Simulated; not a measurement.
# CuCl: stress in a strained cell, part 2 of 2

Aim: deform CuCl (zz strain of +3 %) and compute stress, forces and field gradients with LAPW, PAW and all-electron datasets made for the crystal.

DFT PBE; a database cell (COD). «Crystal datasets» are all-electron PAW datasets made for this crystal.

## 5. All-electron PAW on datasets made for the crystal

Input file input.yaml:

```yaml
crystal:
  lattice:
    - [3.9100002906, 0.0, 0.0]
    - [-1.9550001453, 3.3861595805, 0.0]
    - [0.0, 0.0, 6.6126]
  atoms:
    - { symbol: Cu, position: [0.3333333333, 0.6666666667, 0.0] }
    - { symbol: Cu, position: [0.6666666667, 0.3333333333, 0.5] }
    - { symbol: Cl, position: [0.3333333333, 0.6666666667, 0.385] }
    - { symbol: Cl, position: [0.6666666667, 0.3333333333, 0.885] }
kpoints:
  mp_grid: { grid: [12, 12, 7] }
scf:
  occupations: { method: fermi_dirac, width: 0.03 }
hamiltonian:
  xc: pbe
  pseudopotentials: { kind: all_electron, datasets: crystal }
output:
  forces: true
  stress: true
  eigenvalues: true
  efg: { contact_densities: true }
```

The run is started by

```console
$ dft run input.yaml --threads 1 --pin off --max-ram 6144MiB --backend cpu --events-out ev --progress --plain --runs-dir out
```

Log:

```text
hamiltonian.pseudopotentials.datasets: crystal makes datasets for this crystal and solves the spheres of its atoms anew in each pass: cutoff 280.0 eV, the density's 1120.0 eV; for an error of 0.50 meV an atom under PBE, 2.0 meV for the cell; an energy difference from a run of another recipe may be off by several times the error for the cell, under r2SCAN by more, where some 0.1 meV an atom stays at smaller errors; Cl in spheres of 1.106 Å, 7 of its electrons in bands; Cu in spheres of 1.270 Å, 11 of its electrons in bands, 8 on its site; only band paths and densities of states list, in semicore columns, the levels of the semicore shells that are solved separately: 3s of Cu, 3p of Cu
Engine: dft
Pseudopotentials: kind: all_electron
Pseudopotential: Cu, paw, valence charge 19, recommended cutoff 280 eV (normal), Koelling and Harmon's equation, gaussian nucleus
Pseudopotential: Cl, paw, valence charge 7, recommended cutoff 280 eV (normal), Koelling and Harmon's equation, gaussian nucleus
Functional definition: PBE
  parameter kappa = 0.804
  parameter beta = 0.06672455060314922
  exchange = pbe_x(kappa = kappa, mu = beta*pi^2/3)
  correlation = pbe_c(beta = beta)
Crystal: 4 atoms, lattice volume = 87.550 Å³
Basis set: ecut = 280 eV, 931 PW (Γ), exchange–correlation on 48×48×80 points (8 copies of the dense FFT grid, shifted against one another)
Bands: 22, of which v1, the nominal top of the filled ones, is band 18 counted from 1 (17 counted from 0)
Symmetry: 12 space group operations
Space group: P63mc (ITA 186), of the structure as read, at distance tolerance 4.4e-5 Å
k-points: 76 of 1008 (time reversal used)
Non-local potential: Cu, projectors of the file, l = 0: 1, l = 1: 1, l = 2: 2
Non-local potential: Cl, projectors of the file, l = 0: 1, l = 1: 1, l = 2: 2
PAW form: soft (Blöchl's): semilocal exchange-correlation on the pseudo side does not see the compensation charge
PAW one-centre angular grid: Cu, 590 points (default); XC on its mesh's 1899 points in the sphere
PAW one-centre angular grid: Cl, 110 points (default); XC on its mesh's 1909 points in the sphere
Initial density: superposition of atomic densities (neutral atoms: chi_scale 0, normalization atom)
Initial wavefunctions: pseudopotential atomic-orbital guess
Functional: x = pbe(κ = 0.804, μ = 0.2195149727645171), c = pbe(β = 0.06672455060314922)
iter 1 solved again at ethr=4.16e-3 eV; its pass at ethr=1.00e-1 eV (dr2=1.50e0 eV) is discarded
SCF iter   1: F=—  HF=-115186.391499 eV  |F-HF|=—  |Δ(HF+E_count)|=         —  Δρ=3.35e-2  dr2=1.41e0  ethr=4.16e-3  ⟨swp⟩=4.1  Hψ=8902  notcnv=0
preconditioner: auto → Resta (q_TF=auto, 2.353 Å⁻¹)  ε∞=9.8  [insulator: Δε(μ)=0.117 eV  Ē_g=8.042 eV  σ=0.030 eV  W_gap=0.54  n_scr=22 (ndim 8)  ℏωp=23.8 eV  f_vac=0.043  D(μ)=0.18/eV (n_scr^D=0)  ε∞_Penn≈9.8]
SCF iter   2: F=—  HF=-115186.192873 eV  |F-HF|=—  |Δ(HF+E_count)|=   1.99e-1  Δρ=1.58e-2  dr2=1.72e-1  ethr=3.91e-3  ⟨swp⟩=3.2  Hψ=4400  notcnv=1
SCF iter   3: F=—  HF=-115186.093580 eV  |F-HF|=—  |Δ(HF+E_count)|=   9.93e-2  Δρ=1.35e-2  dr2=1.96e-1  ethr=4.77e-4  ⟨swp⟩=4.1  Hψ=4745  notcnv=0  defer=5
iter 4 solved again at ethr=4.11e-5 eV; its pass at ethr=4.77e-4 eV (dr2=1.48e-2 eV) is discarded
SCF iter   4: F=—  HF=-115186.052777 eV  |F-HF|=—  |Δ(HF+E_count)|=   4.08e-2  Δρ=4.11e-3  dr2=1.46e-2  ethr=4.11e-5  ⟨swp⟩=2.1  Hψ=7858  notcnv=0  defer=5
SCF iter   5: F=—  HF=-115186.055051 eV  |F-HF|=—  |Δ(HF+E_count)|=   2.27e-3  Δρ=2.74e-3  dr2=5.59e-3  ethr=4.06e-5  ⟨swp⟩=3.1  Hψ=3575  notcnv=0  defer=2
SCF iter   6: F=—  HF=-115186.058018 eV  |F-HF|=—  |Δ(HF+E_count)|=   2.97e-3  Δρ=1.19e-3  dr2=1.43e-3  ethr=1.55e-5  ⟨swp⟩=2.4  Hψ=3385  notcnv=0  defer=5
SCF iter   7: F=—  HF=-115186.058396 eV  |F-HF|=—  |Δ(HF+E_count)|=   3.78e-4  Δρ=2.05e-4  dr2=7.41e-5  ethr=3.98e-6  ⟨swp⟩=3.1  Hψ=4152  notcnv=0  defer=4
SCF iter   8: F=—  HF=-115186.058467 eV  |F-HF|=—  |Δ(HF+E_count)|=   7.08e-5  Δρ=1.62e-4  dr2=2.18e-5  ethr=2.06e-7  ⟨swp⟩=3.0  Hψ=4055  notcnv=0  defer=1
SCF iter   9: F=—  HF=-115186.058510 eV  |F-HF|=—  |Δ(HF+E_count)|=   4.32e-5  Δρ=5.22e-5  dr2=2.13e-6  ethr=6.06e-8  ⟨swp⟩=3.1  Hψ=3797  notcnv=0  defer=1
SCF iter  10: F=—  HF=-115186.058512 eV  |F-HF|=—  |Δ(HF+E_count)|=   2.04e-6  Δρ=1.16e-5  dr2=1.58e-7  ethr=5.91e-9  ⟨swp⟩=3.7  Hψ=4350  notcnv=0
SCF iter  11: F=-115186.058512 eV  HF=-115186.058512 eV  |F-HF|=1.25e-8  |Δ(HF+E_count)|=   2.82e-7  Δρ=5.15e-6  dr2=2.53e-8  ethr=4.38e-10  ⟨swp⟩=3.0  Hψ=3809  notcnv=0
SCF 1 converged in 11 iterations: F = -115186.058512 eV  dr2 = 2.53e-8
  Residual-converged pass: ⟨swp⟩=3.8  Hψ=4542  notcnv=0  max |occ|·‖R‖ = 6.6e-6 eV (tolerance 6.7e-6 eV)  dr2=2.50e-8  dr2_onsite=2.71e-8  max |Δocc| = 3.6e-11
SCF converged after 11 iterations
Free energy (F): -115186.058512 eV
Harris-Foulkes:  -115186.058512 eV  (|F-HF|=1.25e-8)
Internal energy: -115186.058508 eV  (E = F + TS)
E sigma→0 (E₀):  -115186.058510 eV
Entropy (-TS):   -0.000004 eV (-0.001 meV/atom)
Past the cutoff: the bands carry plane waves up to 1.75 times it, of which those up to 1.5 times it add -0.000299 eV an atom, each by itself; the spheres take 0.000341 eV an atom off the energy for waves past 1.75 times it
By the cutoff:   a pressure is off by up to 0.008 GPa (1.2 times the spheres' own share and the shells' term, over an atom's volume, and 0.004 GPa: a bound that held against runs at twice the plane waves)
Past the cutoffs: a stress includes 0.0029 GPa for waves and charges beyond them, in addition to the slope of what the spheres take
In the spheres:  the bands' charges fall short by 8.1e-8 e at most (sound up to 1e-3), those of shells solved beside the bands by 4.8e-8 e (sound up to 5e-4)
Fermi energy:    6.705483 eV
--- Per-component energies (eV) ---
  The terms above E_closure are by the made datasets' own strengths, without shells solved beside the bands.
--- Forces (eV/Å), atoms counted from 1 ---
  atom   1  Cu    -0.00000000     0.00000000     0.01178844
  atom   2  Cu    -0.00000000    -0.00000000     0.01178844
  atom   3  Cl     0.00000000    -0.00000000    -0.01176833
  atom   4  Cl    -0.00000000     0.00000000    -0.01176833
  max |Σ_I F_I| component: 4.02e-5 eV/Å
--- Stress (GPa, compression-positive) ---
       -2.737387       0.000000       0.000000
        0.000000      -2.737387       0.000000
       -0.000000       0.000000      -4.033251
  P = ⅓ Tr σ = -3.1693 GPa (-31.693 kbar)
  It holds what live shells' own plane waves past their cutoff add
--- PAW observables at the nuclei: V_zz in 10²¹ V/m², potentials from the cell's mean, atoms counted from 1 ---
  atom   1  Cu V_zz =    +1.490702   η = 0.0000   by run symmetry: allowed
            electrostatic potential = -3753.058783 V   contact ρ = 147604.489945 e/Å³
  atom   2  Cu V_zz =    +1.490702   η = 0.0000   by run symmetry: allowed
            electrostatic potential = -3753.058783 V   contact ρ = 147604.489945 e/Å³
  atom   3  Cl V_zz =    -1.027305   η = 0.0000   by run symmetry: allowed
            electrostatic potential = -1773.496568 V   contact ρ = 24120.035729 e/Å³
  atom   4  Cl V_zz =    -1.027305   η = 0.0000   by run symmetry: allowed
            electrostatic potential = -1773.496568 V   contact ρ = 24120.035729 e/Å³
--- Band table (eV; the first three rows and the last of 76) ---
  k-point 0: bands = ["-10.1515", "-9.8453", "0.4507", "1.7869", "1.7869", "1.8274", "1.8274", "2.0039", "5.1418", "5.1418", "5.2906", "5.2906", "5.3660", "6.1003", "6.1003", "6.2017", "6.4682", "6.4682", "6.8731", "9.0144"]
  k-point 1: bands = ["-10.1371", "-9.8613", "0.5114", "1.7885", "1.7885", "1.8250", "1.8250", "1.8998", "5.1506", "5.1506", "5.2852", "5.2852", "5.4015", "6.1073", "6.1162", "6.1162", "6.4482", "6.4482", "7.0991", "8.9880"]
  k-point 2: bands = ["-10.0963", "-9.9056", "0.6872", "1.6320", "1.7933", "1.7933", "1.8186", "1.8186", "5.1748", "5.1748", "5.2687", "5.2687", "5.4997", "5.9516", "6.1626", "6.1626", "6.3930", "6.3930", "7.5890", "8.8768"]
  k-point 75: bands = ["-9.7115", "-9.7115", "0.6154", "0.6154", "1.1184", "1.1971", "1.9539", "1.9539", "5.0384", "5.0670", "5.2737", "5.2737", "5.4573", "5.4573", "5.4708", "5.5016", "5.7427", "5.7427", "10.4934", "10.4934"]
```

Run time: 55 s. Hardware: 1 thread of Arm Neoverse V1, shared host; peak memory 0.93 GiB.

In short: pressure -3.17 GPa; gap on the k mesh 0.40 eV; largest force 0.012 eV/Å; Vzz Cu1 1.49 (η = 0.00), Cl3 -1.03 (η = 0.00) (10²¹ V/m²).

## 6. Stress and forces compared

Stress (GPa, compression positive):

```
          method     xx     yy     zz    yz    xz    xy
            LAPW  -2.73  -2.73  -4.03  0.00  0.00  0.00
             PAW  -2.76  -2.76  -4.06  0.00  0.00  0.00
crystal datasets  -2.74  -2.74  -4.03  0.00  0.00  0.00
```

Forces (eV/Å):

```
atom  LAPW x  LAPW y  LAPW z  PAW x  PAW y   PAW z  crystal datasets x  crystal datasets y  crystal datasets z
 Cu1   0.000   0.000   0.012  0.000  0.000   0.011               0.000               0.000               0.012
 Cu2   0.000   0.000   0.012  0.000  0.000   0.011               0.000               0.000               0.012
 Cl3   0.000   0.000  -0.012  0.000  0.000  -0.011               0.000               0.000              -0.012
 Cl4   0.000   0.000  -0.012  0.000  0.000  -0.011               0.000               0.000              -0.012
```

```
          method  pressure (GPa)  gap on the k mesh (eV)  largest force (eV/Å)  Vzz Cu1 (10²¹ V/m²)  Vzz Cl3 (10²¹ V/m²)  SCF cycles, all passes
            LAPW           -3.17                    0.40                 0.012                    –                    –                      10
             PAW           -3.19                    0.40                 0.011                 1.52                -1.03                       7
crystal datasets           -3.17                    0.40                 0.012                 1.49                -1.03                      11
```

## 7. What came out

The summary covers parts 1 to 2.

| quantity | value |
| --- | --- |
| pressure | LAPW -3.17, PAW -3.19, crystal datasets -3.17 GPa |
| largest shear or deviatoric stress (LAPW) | 0.86 GPa |

The largest part of the stress beyond the pressure is 0.86 GPa in size, in the zz component; the atoms are carried along and not relaxed. No run of the undeformed cell stands beside it, so the pressure holds what the given cell had before the change. PAW: stress within 0.03 GPa of LAPW. Crystal datasets: stress within 0.01 GPa of LAPW.
